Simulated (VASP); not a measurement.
## CaMg2Bi2 (strained database structure), PBE single-point calculation: the unnamed code's output and VASP's

```
Ca Mg Bi
1.0
     4.57736    0.00000    0.00000
    -2.28868    3.96411    0.00000
     0.00000    0.00000    7.41651
Ca Mg Bi
1 2 2
Direct
  0.00000 0.00000 0.00000
  0.66667 0.33333 0.37214
  0.33333 0.66667 0.62786
  0.33333 0.66667 0.23736
  0.66667 0.33333 0.76264
```

The unnamed code printed

```
SCF 1 converged in 7 iterations: F = -30460.004819 eV  dr2 = 3.69e-8
  greatest PAW one-centre occupation: 1.000 electrons in one spin orbital (limit 2), on the Mg atom at site 2 (counted from 0), in its partial waves of l = 0
NSCF: frozen V_eff on 7 k-points
SCF converged after 7 iterations
Free energy (F): -30460.004819 eV
Harris-Foulkes:  -30460.004819 eV  (|F-HF|=2.10e-8)
Internal energy: -30460.004819 eV  (E = F + TS)
E sigma→0 (E₀):  -30460.004819 eV
Fermi energy:    9.235667 eV
--- Per-component energies (eV) ---
  E_band       = -1019.648504
  E_kinetic    = 1044.209129
  E_local      = -7121.700343  (includes V_loc(G=0)·N_el)
  E_nonlocal   = 1368.439013
  E_hartree    = 2459.930967
  E_xc         = -499.589553
  E_vxc        = -537.714362  (∫ρ·V_xc dr)
  E_paw        = -22770.593232  (= ΣΔE_a)
  E_vpaw       = -692.747601  (= ΣTr[D̂ρ^β])
  E_aug_tail   = -0.000894  (compensation charges beyond the density's cutoff)
  E_ewald      = -4940.699905
  E_smearing   = -0.000000  (= −TS)
  E_closure    = 0.000000  (closes the sum)
  Σ components = -30460.004819   (vs F -30460.004819, Δ=0.00e0)
--- Forces (eV/Å), atoms counted from 1 ---
  atom   1  Ca     0.00000000     0.00000000     0.00000000
  atom   2  Mg     0.00000000     0.00000000     0.01827601
  atom   3  Mg    -0.00000000     0.00000000    -0.01827601
  atom   4  Bi    -0.00000000    -0.00000000    -0.16949706
  atom   5  Bi     0.00000000     0.00000000     0.16949706
  max |Σ_I F_I| component: 4.16e-17 eV/Å
--- Stress (GPa, compression-positive) ---
        6.546480       0.000000       0.000000
        0.000000       6.546480       0.000000
        0.000000       0.000000       5.731259
  P = ⅓ Tr σ = 6.2747 GPa (62.747 kbar)
--- Band table (eV; the first three rows and the last of 24) ---
  k-point 0: bands = ["-67.3639", "-67.3628", "-34.1216", "-34.1216", "-34.1183", "-34.1159", "-34.1159", "-34.1126", "-32.4465", "-13.5820", "-13.5820", "-13.5225", "-13.2490", "-13.2490", "-13.2269", "-13.2068", "-13.2018", "-13.2018", "-13.1951", "-13.1951", "-13.1357", "-13.1357", "-2.6373", "-1.7511", "4.1566", "7.5418", "7.5418", "8.8354", "8.8354", "8.9163", "9.9225", "10.0995", "11.0422", "11.2800", "11.2800"]
  k-point 1: bands = ["-67.3639", "-67.3628", "-34.1216", "-34.1216", "-34.1183", "-34.1159", "-34.1159", "-34.1126", "-32.4465", "-13.5823", "-13.5823", "-13.5223", "-13.2476", "-13.2476", "-13.2267", "-13.2073", "-13.2018", "-13.2018", "-13.1950", "-13.1950", "-13.1369", "-13.1369", "-2.5304", "-1.9111", "4.5846", "7.4790", "7.6554", "7.6554", "8.5963", "8.5963", "10.1453", "10.7379", "11.1979", "11.1979", "11.7713"]
  k-point 2: bands = ["-67.3639", "-67.3628", "-34.1216", "-34.1216", "-34.1183", "-34.1159", "-34.1159", "-34.1126", "-32.4465", "-13.5826", "-13.5826", "-13.5222", "-13.2461", "-13.2461", "-13.2264", "-13.2077", "-13.2018", "-13.2018", "-13.1949", "-13.1949", "-13.1382", "-13.1382", "-2.2470", "-2.2451", "5.4403", "6.1712", "7.8490", "7.8490", "8.2942", "8.2942", "10.2367", "10.8024", "11.1103", "11.1103", "12.6193"]
  k-point 23: bands = ["-67.3633", "-67.3633", "-34.1226", "-34.1214", "-34.1214", "-34.1152", "-34.1130", "-34.1130", "-32.4452", "-13.5822", "-13.5561", "-13.5561", "-13.2441", "-13.2205", "-13.2205", "-13.2146", "-13.2146", "-13.1983", "-13.1948", "-13.1690", "-13.1690", "-13.1516", "-1.6257", "-1.6257", "4.6947", "4.6947", "5.7243", "5.8317", "7.4929", "7.4929", "10.6012", "10.6012", "11.7484", "11.9264", "12.7008"]
```

The two codes use different PAW datasets and cutoffs. VASP's cell holds 44 valence electrons and the unnamed code's 60. The unnamed code's stress includes a Pulay correction; VASP's doesn't.

Task: What does VASP give for the same cell and level of theory?

Result: gap between bands v and c 0.66 eV; least direct gap 0.99 eV; pressure 6.2 GPa; largest force 0.15 eV/Å.

From OUTCAR

```
k-points           NKPTS =     24   k-points in BZ     NKDIM =     24   number of bands    NBANDS=     30

   NELECT =      44.0000    total number of electrons

   dimension x,y,z NGX =    36 NGY =   36 NGZ =   56
   dimension x,y,z NGXF=    72 NGYF=   72 NGZF=  112

  energy-cutoff  :      520.00
  volume of cell :      134.57
      direct lattice vectors                 reciprocal lattice vectors
     4.577357777 -0.000000000  0.000000000     0.218466646  0.126131777  0.000000000
    -2.288678889  3.964108117  0.000000000     0.000000000  0.252263553  0.000000000
     0.000000000  0.000000000  7.416508070     0.000000000  0.000000000  0.134834344

 k-points in reciprocal lattice and weights: KPOINTS created by Atomic Simulation Env
   0.00000000  0.00000000  0.00000000       0.007
   0.16666667  0.00000000  0.00000000       0.042
   0.33333333  0.00000000  0.00000000       0.042
   0.50000000  0.00000000  0.00000000       0.021
   0.16666667  0.16666667  0.00000000       0.042
   0.33333333  0.16666667  0.00000000       0.083
   0.33333333  0.33333333  0.00000000       0.014
   0.00000000  0.00000000  0.25000000       0.014
   ...

 E-fermi :   5.5154

 k-point     1 :       0.0000    0.0000    0.0000
  band No.  band energies     occupation
      1     -36.1542      2.00000
      2     -17.2908      2.00000
      3     -17.2908      2.00000
      4     -17.2318      2.00000
      5     -16.9562      2.00000
      6     -16.9562      2.00000
      7     -16.9346      2.00000
      8     -16.9140      2.00000
      9     -16.9082      2.00000
     10     -16.9082      2.00000
     11     -16.9016      2.00000
     12     -16.9016      2.00000
     13     -16.8431      2.00000
     14     -16.8431      2.00000
     15      -6.3740      2.00000
     16      -5.4920      2.00000
     17       0.4327      2.00000
     18       3.8185      2.00000
     19       3.8185      2.00000
     20       5.1151      2.00000
     21       5.1151      2.00000
     22       5.1968      2.00000
     23       6.1852      0.00000
     24       6.3721      0.00000
     25       7.3227      0.00000
     26       7.5619      0.00000
     27       7.5619      0.00000
     28       8.1935      0.00000
     29       8.1935      0.00000
     30       8.9731      0.00000

 k-point     2 :       0.1667    0.0000    0.0000
  band No.  band energies     occupation
      1     -36.1539      2.00000
      2     -17.2909      2.00000
      3     -17.2810      2.00000
      4     -17.2464      2.00000
      5     -16.9542      2.00000
      6     -16.9451      2.00000
      7     -16.9330      2.00000
      8     -16.9119      2.00000
      9     -16.9084      2.00000
     10     -16.9039      2.00000
     11     -16.9016      2.00000
     12     -16.9000      2.00000
     13     -16.8621      2.00000
     14     -16.8431      2.00000
     15      -6.2136      2.00000
     16      -5.4352      2.00000
     17       0.6840      2.00000
     18       2.7466      2.00000
     19       3.4284      2.00000
     20       3.6520      2.00000
     21       4.6817      2.00000
     22       4.7870      2.00000
     23       6.7960      0.00000
     24       6.9848      0.00000
     25       7.7584      0.00000
     26       7.8791      0.00000
     27       8.1209      0.00000
     28       8.3705      0.00000
     29       8.6513      0.00000
     30       9.2497      0.00000

 k-point     3 :       0.3333    0.0000    0.0000
  band No.  band energies     occupation
      1     -36.1534      2.00000
      2     -17.2914      2.00000
      3     -17.2816      2.00000
      4     -17.2460      2.00000
      5     -16.9498      2.00000
      6     -16.9337      2.00000
      7     -16.9315      2.00000
      8     -16.9299      2.00000
      9     -16.9072      2.00000
     10     -16.9062      2.00000
     11     -16.8973      2.00000
     12     -16.8943      2.00000
     13     -16.8714      2.00000
     14     -16.8444      2.00000
     15      -5.8238      2.00000
     16      -5.3412      2.00000
     17       1.2355      2.00000
     18       1.3885      2.00000
     19       2.1099      2.00000
     20       3.3544      2.00000
     21       3.8132      2.00000
     22       4.1043      2.00000
     23       6.1304      0.00000
     24       7.3561      0.00000
     25       8.1546      0.00000
     26       8.1813      0.00000
     27       8.4796      0.00000
     28       8.9281      0.00000
     29       9.1657      0.00000
     30       9.8030      0.00000

 ...

  Total        5.4324703      5.4324703      4.7511190     -0.0000000     -0.0000000     -0.0000000
  in kB       64.6767395     64.6767395     56.5648534     -0.0000000     -0.0000000     -0.0000000
  external PRESSURE =      61.9727775 kB  Pullay stress =       0.0000000 kB

 POSITION                                       TOTAL-FORCE (eV/Angst)
 -----------------------------------------------------------------------------------
      0.00000      0.00000      0.00000        -0.000000      0.000000      0.000000
      2.28868      1.32137      2.75999        -0.000000     -0.000000      0.020464
      0.00000      2.64274      4.65652        -0.000000      0.000000     -0.020464
      0.00000      2.64274      1.76038         0.000000     -0.000000     -0.148286
      2.28868      1.32137      5.65613         0.000000      0.000000      0.148286
 -----------------------------------------------------------------------------------
    total drift:                               -0.000000     -0.000000     -0.000000

  FREE ENERGIE OF THE ION-ELECTRON SYSTEM (eV)
  ---------------------------------------------------
  free  energy   TOTEN  =       -15.1538127025 eV

  energy  without entropy=      -15.1538127012  energy(sigma->0) =      -15.15381270
```

Run time: the PBE single point behind this (5 atoms in its input) needed 1.8 min on one MPI rank of Intel Xeon Platinum 8488C. Launch command: `mpirun -np 1 vasp_std`. The host was shared with other jobs, which can slow a run.
